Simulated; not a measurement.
# Molecular dynamics of FeCl₂

Input:

```yaml
accuracy: low
crystal:
  lattice:
    - [-3.637683, -2.100217, 5.941176]
    - [3.637683, -2.100217, 5.941176]
    - [0.0, 4.200434, 5.941176]
  atoms:
    - { symbol: Fe, position: [0.0, 0.0, 0.0] }
    - { symbol: Cl, position: [0.25, 0.25, 0.25] }
    - { symbol: Cl, position: [0.75, 0.75, 0.75] }
    - { symbol: Fe, position: [0.5, 0.5, 0.0] }
    - { symbol: Cl, position: [0.75, 0.75, 0.25] }
    - { symbol: Cl, position: [0.25, 0.25, 0.75] }
    - { symbol: Fe, position: [0.5, 0.0, 0.5] }
    - { symbol: Cl, position: [0.75, 0.25, 0.75] }
    - { symbol: Cl, position: [0.25, 0.75, 0.25] }
    - { symbol: Fe, position: [0.0, 0.5, 0.5] }
    - { symbol: Cl, position: [0.25, 0.75, 0.75] }
    - { symbol: Cl, position: [0.75, 0.25, 0.25] }
basis:
  ecutwfc: 420.0
kpoints:
  mp_grid: { grid: [2, 2, 2] }
hamiltonian:
  xc: pbe
  dispersion: d3bj
scf:
  occupations: { method: fermi_dirac, width: 0.17 }
  lower_state_search: "off"
md:
  timestep: 2
  n_steps: 230
  ensemble: nvt_langevin
  temperature: 300.0
  initial_velocities: maxwell_boltzmann
  seed: 188889
  friction: 0.02
  temperature_schedule: [{ n_steps: 230, end_temperature: 2000.0 }]
```

Command:

```bash
$ dft run input.yaml --threads 1 --pin off --max-ram 3072MiB --backend cpu --events-out ev --progress --plain --runs-dir out
```

It starts from an unrelaxed structure (largest force component 1.85 eV/Å).

Output, in part (warnings, step lines):

```
WARN: dispersion: an atom stands within reach of a switch of its C6 between two reference coordination numbers of its element: through that C6 alone, e_disp changes by 0.025 eV or more while the distances to its neighbours run over a stretch of 0.05 Å that contains this geometry (sites counted from …
md step     0: t =     0.00 fs  T =   275.0 K (target 300.0 K)  F+E_penalty+E_count = -26562.72202692 eV  E_kin = 0.426558 eV  (10 SCF iters)
[... lines left out ...]
```

The steps, from the saved trajectory:

| time (fs) | T (K) | potential energy less start (eV) |
| --- | --- | --- |
| 0.0 | 275 | 0.000 |
| 14.0 | 582 | -0.597 |
| 28.0 | 1031 | -1.726 |
| 42.0 | 1029 | -2.137 |
| 56.0 | 506 | -1.707 |
| 70.0 | 563 | -1.677 |
| 84.0 | 629 | -1.593 |
| 98.0 | 713 | -1.474 |
| 112.0 | 642 | -1.389 |
| 126.0 | 584 | -1.489 |
| 140.0 | 683 | -1.629 |
| 154.0 | 819 | -1.529 |
| 168.0 | 1142 | -1.596 |
| 182.0 | 1260 | -1.904 |
| 196.0 | 1324 | -1.756 |
| 210.0 | 849 | -1.271 |
| 224.0 | 1297 | -1.229 |
| 238.0 | 1455 | -1.151 |
| 252.0 | 1395 | -1.027 |
| 266.0 | 1258 | -0.744 |
| 280.0 | 1173 | -0.513 |
| 294.0 | 1514 | -0.870 |
| 308.0 | 1642 | -1.196 |
| 322.0 | 1913 | -1.103 |
| 336.0 | 2499 | -0.491 |
| 350.0 | 1787 | -0.556 |
| 364.0 | 1794 | -0.620 |
| 378.0 | 1812 | 0.144 |
| 392.0 | 1309 | 0.475 |
| 406.0 | 2177 | 0.242 |
| 420.0 | 1975 | 0.163 |
| 434.0 | 1729 | 0.632 |
| 448.0 | 1379 | 1.149 |

All steps were run. The schedule's set-point averaged 1575 K over the second half and the system 1667 K. A run of 0.46 ps of so small a system gives no equilibrium averages. No Hubbard correction was used and the magnetic state wasn't searched. Spin polarisation was left off. Limits of this set-up: coarse k mesh, magnetic elements without spin, low accuracy level.

Mean squared displacements from the first frame to the last, about the centre of mass: Fe 0.33 Å², Cl 0.29 Å².

Last frame:

```xyz
12
Lattice="-3.6377 -2.1002 5.9412 3.6377 -2.1002 5.9412 0.0000 4.2004 5.9412" Properties=species:S:1:pos:R:3
Fe -0.120 -0.789 0.763
Cl 0.304 -0.518 5.104
Cl 0.127 -0.117 13.609
Fe 0.092 -2.594 6.513
Cl 0.786 -2.457 10.623
Cl -0.666 1.602 7.502
Fe -2.193 1.021 6.325
Cl -1.572 0.418 10.873
Cl 2.517 -1.506 7.840
Fe 2.484 0.462 5.856
Cl 1.566 0.767 10.758
Cl -1.706 -1.944 7.447
```

The run took 16 min on 1 thread of Intel(R) Xeon(R) 6975P-C (Granite Rapids), with other jobs on the host, peak memory 0.88 GiB.
